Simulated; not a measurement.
# Two runs on EuS

The cell is COD entry 1010394, as deposited and not checked against the literature; nothing was relaxed. It is an old determination, and later ones may differ.

First run: DFT, PBE, PAW with the program's default frozen-core files, scalar-relativistic.

Command: `dft run input.yaml --threads 1 --pin off --max-ram 3072MiB --backend cpu --events-out ev --progress --plain --runs-dir out` The run took about 5.5 s on 1 thread of a shared machine.

```yaml
crystal:
  lattice:
    - [0.0, 2.9785, 2.9785]
    - [2.9785, 0.0, 2.9785]
    - [2.9785, 2.9785, 0.0]
  atoms:
    - { symbol: Eu, position: [0.0, 0.0, 0.0], spin: 7.0 }
    - { symbol: S, position: [0.5, 0.5, 0.5] }
magnetization:
  spin_polarized: true
kpoints:
  mp_grid: { grid: [5, 5, 5] }
scf:
  occupations: { method: fermi_dirac, width: 0.05 }
hamiltonian:
  xc: pbe
  pseudopotentials: { kind: paw }
output:
  forces: true
  stress: true
  eigenvalues: true
  efg: { contact_densities: true }
```

Result: converged; pressure -2.56 GPa; moment 6.96 μB; 13 SCF iterations.

Semilocal functionals without a Hubbard term describe localised f shells poorly; where the shell is localised, the real material differs.

Spin–orbit coupling is left out, though it moves levels of the heavy atoms by tenths of an eV or more.

A second run of a changed input logged this at its end:

```
Error: YAML parse error: error: line 24 column 1: unknown field `ecutwfc`, expected one of crystal, accuracy, basis, kpoints, hamiltonian, magnetization, projection, total_charge, correlation, batch, efield, external_charges, scf, relax, neb, saddle, md, ramp, phonons, dielectric, real_time, elastic, magnetic_configurations, gw, evaluate, workflow, output, checkpoint, execution
  --> <input>:24:1
   |
22 |   eigenvalues: true
23 |   efg: { contact_densities: true }
24 | ecutwfc: 60
   | ^ unknown field `ecutwfc`, expected one of crystal, accuracy, basis, kpoints, hamiltonian, magnetization, projection, total_charge, correlation, batch, efield, external_charges, scf, relax, neb, saddle, md, ramp, phonons, dielectric, real_time, elastic, magnetic_configurations, gw, evaluate, workflow, output, checkpoint, execution
```

Q: What was wrong with the input?

A: A keyword of another program, by this change (others could give a like log):
```diff
@@ -13,4 +13,5 @@
 scf:
   occupations: { method: fermi_dirac, width: 0.05 }
+  max_iter: 75
 hamiltonian:
   xc: pbe
@@ -21,3 +22,4 @@
   eigenvalues: true
   efg: { contact_densities: true }
+ecutwfc: 60
```
